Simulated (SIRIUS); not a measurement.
Runs of SIRIUS 7.12.0 on AlP. The structure is cubic, space group F-43m (No. 216). Conventional cell: a = 5.451 Å, b = 5.451 Å, c = 5.451 Å, α = 90.00°, β = 90.00°, γ = 90.00°. P (site symmetry -43m) has 4 Al at 2.36 Å as nearest neighbours. Al (site symmetry -43m) is surrounded by 4 P at 2.36 Å. 

```tsv
task	level	potentials or basis	spin	cell	k mesh	cutoff (eV)	smearing	muffin tin radii	basis cutoff (gk_cutoff)	lmax of the basis	lmax of density and potential	valence relativity	other keys	gap on the mesh (eV)	V0 of scaled cells (Å³/atom)	B0 (GPa)
band structure	PBE	all-electron FP-LAPW (no relativity for the valence, core without relativity), apw+lo standard	off	as given	8 × 8 × 8	172	fermi-dirac 0.05 eV	Al 2.19, P 2.19 bohr	3.56 1/bohr	10	8	none	-	1.58	-	-
equation of state	AM05	all-electron FP-LAPW, apw+lo standard	off	as given	8 × 8 × 8	179	fermi-dirac 0.05 eV	Al 2.15, P 2.15 bohr	3.63 1/bohr	10	8	iora	-	-	20.49	(a)
equation of state	WC	all-electron FP-LAPW, apw+lo standard	off	as given	8 × 8 × 8	179	fermi-dirac 0.05 eV	Al 2.15, P 2.15 bohr	3.63 1/bohr	10	8	iora	-	-	20.43	(b)
equation of state	RPBE	all-electron FP-LAPW, apw+lo standard	off	as given	8 × 8 × 8	179	fermi-dirac 0.05 eV	Al 2.15, P 2.15 bohr	3.63 1/bohr	10	8	iora	-	-	21.29	78
single point	PBE	all-electron FP-LAPW, apw+lo standard	SOC, no magnetisation	atoms moved at random	6 × 6 × 6	180	gaussian 0.1 eV	Al 2.14, P 2.14 bohr	3.64 1/bohr	8	10	iora	lmax_apw = 8; lmax_pot = 10; history = 16; …	1.39	-	-
```

Q: Fill in the values left out.

A: (a) 85; (b) 87.

Caveats: spin-orbit coupling enters by second variation, whose total energy isn't converged in the number of states and isn't listed, and the forces lack its term (some runs); few first-variational states were used for spin-orbit coupling, so levels can be off by a tenth of an eV or more (some runs).

A k mesh can miss the band edges.

A gap of «none» marks a metal or a gap under the smearing width.

Wall times with 2 atoms in the input: PBE band structure, 37 s; PBE single point with spin-orbit coupling, 2.2 min; RPBE equation of state, 3.4 min; AM05 equation of state, 3.4 min; WC equation of state, 3.4 min. They ran on one thread of Arm Neoverse V2 or Intel Xeon Platinum 8375C (Ice Lake). Each time covers all that its run computed. The hosts were shared with other jobs.
